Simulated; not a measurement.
A series in volume per atom on ScCuO₂

Results calculated with an electronic-structure code, not measured. Periodic Kohn-Sham DFT of a crystal at fixed atoms; pressure and stress are positive in compression; the energy is the free energy less that of spherical unpolarised free atoms; site moments are those in the method's own spheres, positive along +z.

Cell of the first row (space group R-3m, No. 166):
```
ScCuO2
1.0
      1.5860     0.9157     5.6193
     -1.5860     0.9157     5.6193
      0.0000    -1.8314     5.6193
Sc Cu O
1 1 2
Direct
  0.50000 0.50000 0.50000
  0.00000 0.00000 0.00000
  0.10520 0.10520 0.10520
  0.89480 0.89480 0.89480
```

Settings of every row: method all-electron PAW; functional PBEsol; relativity scalar; k mesh 12x12x12; filling fermi-dirac; smearing width 0.05 eV; nucleus gaussian.

Atom start moment: 0 on all atoms.

```csv
row,volume per atom (Å³),pressure (GPa)
1,12.241,?
2,12.624,-1.337
3,12.752,-2.829
4,13.007,-5.579
5,13.517,-10.257
```

Question: what pressure should row 1 give?

Worked fit of pressure. Take u = (V_r/V)^(2/3) − 1 with V_r = 12.88 Å³ an atom, which is twice the finite (Eulerian) strain; such expansions in the strain, on which the Birch-Murnaghan equation of state is built, carry the rest volume and the bulk modulus. The shown rows have u = 0.01347, 0.00668, -0.00652, -0.03167. Least squares give pressure = −4.2461 + 208.175 × u + 580.19 × u² GPa; a straight line predicts inner rows, each left out in turn, worse (root mean square 0.18 against 0.0014 GPa). The rows lie off it by 0.000, 0.001, 0.000, 0.000. The withheld row has u = 0.03451, so the fit gives −4.2461 + 208.175 × (0.03451) + 580.19 × (0.03451)² = 3.629 GPa.

The calculation gave 3.659 GPa. The fit lies 0.030 GPa (0.22 % of the column's range) below it; its largest miss of a shown row is 0.001 GPa. This row lies beyond the range of the fit.

Run times: 5 timed runs behind this (inputs of 4 atoms) took 73 s to 2 min of wall time each (median 79 s), on one thread of Arm Neoverse V1 or Arm Neoverse V2. Launch command: `dft run input.yaml --threads 1 --pin off --max-ram 4096MiB --backend cpu --events-out ev --progress --plain --runs-dir out`. The hosts were shared, so the times are rough. The program was a development build.
